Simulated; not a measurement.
## What DFT gives for LiZnPS₄

```
P Li S Zn
1.0
     0.00000    5.70516    0.00000
     5.70516    0.00000    0.00000
     2.85258    2.85258   -4.43149
P Li S Zn
1 1 4 1
Direct
  0.75000 0.25000 0.50000
  0.50000 0.50000 0.00000
  0.41200 0.92230 0.73040
  0.07770 0.14240 0.26960
  0.85760 0.34730 0.73040
  0.65270 0.58800 0.26960
  0.00000 0.00000 0.00000
```

The numbers come from plane-wave PAW DFT: PBEsol, no spin polarisation, 420 eV, 6×6×6 Γ-centred k points, fermi-dirac occupations (width 0.1 eV). Nothing was relaxed.

Task: Is it stable against the elements?

Result: -0.67 eV an atom against the elements' usual phases (free molecules for gases, crystals otherwise, with no correction for O₂ or N₂), so it is bound against them; other compounds may still compete. Relaxing would lower it.

Task: Is the cell too large or too small?

Result: The pressure is 1.4 GPa (compression positive), so with the atoms held at these fractions the cell would first expand.

Task: Which orbitals make up the band edges?

Result: Within 0.7 eV of the edges, the states project mainly on S p (95 %) below the gap and on S p (47 %) and P s (24 %) above it.

Task: Is there a gap, and of what kind?

Result: The gap is 2.67 eV, indirect (the least direct gap found is 3.12 eV).

Task: Where is the largest force?

Result: The largest is on S4 (and as large on other atoms): 0.44 eV/Å, components (-0.33, 0.22, 0.18). It makes 169° with the line to a nearest neighbour, P1 at 2.03 Å, pointing away from it.

Origin: a database entry at a rescaled volume.

Timing: the run behind this (7 atoms in its input) needed 70 s on one thread (processor not recorded). The program was a development build.
